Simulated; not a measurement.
**GeH₄ on several surfaces: where does it stick?**

Plane-wave DFT, PBE+D3(BJ), scalar-relativistic PAW potentials, cutoff 420 eV, no spin-orbit coupling; no spin polarisation. One GeH₄ on the relaxed slab of each surface, relaxed from 2 to 3 starts; the lowest end is kept. E_ads counts from the clean slab and the free molecule, negative is bound, no zero-point or thermal terms.

| surface | area per molecule (Å²) | slab thickness (Å) |
| --- | --- | --- |
| BN (P6_3/mmc)(001), top plane BN | 49 | 3.3 |
| WC (P-6m2)(100), top plane W | 33 | 5.9 |
| ZnO (P6_3mc)(100), top plane ZnO | 34 | 6.6 |

Question: Order the surfaces by binding, and say what becomes of the molecule.

Answer:
| surface | E_ads (eV) | ends as | lowest atom over the slab (Å) |
| --- | --- | --- | --- |
| WC (P-6m2)(100), top plane W | -6.00 | GeH₂ + H + H | 1.25 |
| ZnO (P6_3mc)(100), top plane ZnO | -0.50 | one piece | 1.56 |
| BN (P6_3/mmc)(001), top plane BN | -0.23 | one piece | 2.90 |

Question: What does that mean for selective growth or etching at 500 K?

Answer: Where it stays in one piece the residence time is τ = 10⁻¹³ s × exp(−E_ads/k_BT): ZnO (P6_3mc)(100), top plane ZnO 10^-8 s, BN (P6_3/mmc)(001), top plane BN 10^-11 s. Where it came apart without a barrier in the relaxation, the energy is that of a reaction, and the way back is recombination. The spread of 5.77 eV between the strongest and the weakest surface is 134 k_BT, which favours WC (P-6m2)(100), top plane W. Selectivity in a process also hangs on barriers, coverage, defects and the groups that really cover the surface; few starts were tried, so lower ends can exist.

Spin-orbit coupling, left out, matters for the members with heavy elements. Slabs are thin, meshes coarse (errors of a tenth or two of an eV), and their faces ideal or simply closed, not reconstructed as in a reactor.

Cost: about 470 core-minutes for the runs cited, on Arm Neoverse V2, Intel Xeon Processor @ 2.50GHz (Skylake/Cascade Lake), Intel Xeon Platinum 8259CL (Skylake/Cascade Lake) (shared hosts).